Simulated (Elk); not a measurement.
## BaTiO3 and the effect of the functional

```xyz
5
Lattice="4.0060 0.0000 0.0000 0.0000 4.0060 0.0000 0.0000 0.0000 4.0060" Properties=species:S:1:pos:R:3 pbc="T T T"
Ba    2.0030    2.0030    2.0030
Ti    0.0000    0.0000    0.0000
O     0.0000    0.0000    2.0030
O     0.0000    2.0030    0.0000
O     2.0030    0.0000    0.0000
```

Kept alike: task band structure; k mesh 7 × 7 × 7; occupations fermi-dirac, width 0.05 eV; no spin polarisation. Program: Elk, all-electron APW+lo. The mesh is that of the run's cell of 5 atoms. No spin-orbit coupling.

| run | band gap (eV) |
| --- | --- |
| A | 1.751 |
| B | 1.705 |
| C | 2.446 |

Gaps are the smaller of the mesh's and the band path's.

Problem. The runs differ in the functional alone: LDA; PBEsol; TB-mBJ. Which run is which?

Solution. Run A is PBEsol; run B is LDA; run C is TB-mBJ. The band gap runs from 1.705 (LDA) to 2.446 eV (TB-mBJ).

Wall time of the runs with 5 atoms in the input: PBEsol band structure, 29 s; LDA band structure, 29 s; TB-mBJ band structure, 2.3 min. They ran on 8 threads of Arm Neoverse V2. This isn't a like-for-like benchmark. The hosts were shared with other jobs, which can slow a run.
